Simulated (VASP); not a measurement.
Input of a VASP 6.6.1 run:

Contents of INCAR:

```
  PREC = Accurate
  ENCUT = 520
  EDIFF = 1E-7
  ISMEAR = 0
  SIGMA = 0.15
  LREAL = False
  LASPH = True
  NELM = 100
  ALGO = Normal
  ISIF = 2
  LWAVE = False
  LCHARG = True
  GGA = PS
  LELF = True
  LVHAR = True
  NBANDS = 14
```

Contents of KPOINTS:

```
Automatic mesh
0
Gamma
  16 16 16
```

Contents of POSCAR:

```
LiO2
1.0
    0.0000000000      2.3376684063      2.0704729074
    2.3376684063      0.0000000000      2.0704729074
    2.3376684063      2.3376684063      0.0000000000
Li O
1 2
Direct
    0.0000000000      0.0000000000      0.0000000000
    0.2500000000      0.2500000000      0.2500000000
    0.7500000000      0.7500000000      0.7500000000
```

Potentials or basis: VASP PAW PBE potentials, release 64 (Li_sv, O).

Command:

```bash
$ cat potpaw_PBE.64/Li_sv/POTCAR potpaw_PBE.64/O/POTCAR > POTCAR
$ mpirun -np 1 vasp_std > vasp.out
```

Predict the band gap on the k mesh.

none (metal or under the smearing width).

Caveat: an odd number of electrons without spin polarisation forces a metal; a magnetic or distorted state may lie lower.

Run time: the PBEsol single point behind this (3 atoms in its input) took 60 s of wall time on one MPI rank of Intel Xeon 6975P-C (Granite Rapids). The host was shared with other jobs, which can slow a run.
